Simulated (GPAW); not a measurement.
Crystal: HfC.

```
Hf C
1.0
     0.00000    2.32500    2.32500
     2.32500    0.00000    2.32500
     2.32500    2.32500    0.00000
Hf C
1 1
Cartesian
  2.3250 2.3250 2.3250
  0.0000 0.0000 0.0000
```

```yaml
Program: GPAW 26.7.0
Task: relaxation of cell and atoms
Functional: PBEsol
Potentials_or_basis: PAW data sets generated in the run's folder for this functional
Cutoff: 800 eV
Basis: pw
k_mesh: 10 × 10 × 10
Occupations: fermi-dirac, width 0.05 eV
Spin: no spin polarisation
```

At the start: pressure -5.3 GPa; volume 12.57 Å³/atom.

How do energy, volume and symmetry change on relaxing?

Over 3 steps the energy falls by 4.3 meV/atom and the volume is 12.29 Å³/atom (-2.2 %); space group Fm-3m (No. 225, to 0.05 Å).

Step by step:
| step | energy change (eV) | largest force (eV/Å) | pressure (GPa) | volume (Å³) |
| --- | --- | --- | --- | --- |
| 1 | 0.0000 | 0.0000 | -5.31 | 25.14 |
| 2 | -0.0057 | 0.0000 | -3.20 | 24.91 |
| 3 | -0.0085 | 0.0000 | 0.07 | 24.59 |

Final structure:
```cif
data_structure
_symmetry_space_group_name_H-M 'P 1'
_symmetry_Int_Tables_number 1
_cell_length_a 3.2639
_cell_length_b 3.2639
_cell_length_c 3.2639
_cell_angle_alpha 60.000
_cell_angle_beta 60.000
_cell_angle_gamma 60.000
_cell_volume 24.59
loop_
_atom_site_label
_atom_site_type_symbol
_atom_site_fract_x
_atom_site_fract_y
_atom_site_fract_z
_atom_site_occupancy
Hf1 Hf 0.50000 0.50000 0.50000 1
C1 C 0.00000 0.00000 0.00000 1
```

Caveat: the real-space grid changes only in steps as the cell moves.

The PBEsol cell relaxation behind this (2 atoms in its input) needed 56 s on one thread of Arm Neoverse V2. The host was shared, so the time is rough.
